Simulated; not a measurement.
**SbRh: reading a single point**

```
Rh Sb
1.0
     6.31785    0.00000    0.00000
     0.00000    5.93776    0.00000
     0.00000    0.00000    3.86673
Rh Sb
4 4
Direct
  0.19200 0.01000 0.25000
  0.80800 0.99000 0.75000
  0.69200 0.49000 0.75000
  0.30800 0.51000 0.25000
  0.59000 0.19500 0.25000
  0.41000 0.80500 0.75000
  0.09000 0.30500 0.75000
  0.91000 0.69500 0.25000
```

Level: PBE, no spin polarisation; 420 eV; 6×6×9 Γ-centred mesh; fermi-dirac occupations (width 0.0735 eV); the program, fixed geometry.

**Contacts.** Rh–Sb at 2.58 Å: least valence density 0.47 e/Å³ and ELF 0.38 there. Both are smooth PAW fields, read partly inside the augmentation spheres.
**Charges.** Bader charges in e: Sb +0.50, Rh -0.50. In the mean Sb gives up most and Rh takes most.
**Stress.** The pressure is 7.3 GPa (compression positive), so with the atoms held at these fractions the cell would first expand.
**At the Fermi level.** It is a metal, with about 2.9 states/eV a cell as the mean within 0.25 eV of the Fermi level, mostly Rh d (61 %) and Sb p (27 %).
**Formation energy.** -0.45 eV an atom against the elements' usual phases (free molecules for gases, crystals otherwise, with no correction for O₂ or N₂), so it is bound against them; other compounds may still compete. Relaxing would lower it.
**Forces.** The largest is on Sb5 (and as large on other atoms): 0.20 eV/Å, components (0.16, -0.13, 0.00). It makes 172° with the line to a nearest neighbour, Rh4 at 2.58 Å, pointing away from it.

Origin: a database entry at a rescaled volume.

Timing: the run behind this (8 atoms in its input) took 2.6 min of wall time on one thread (processor not recorded). The program was a development build.
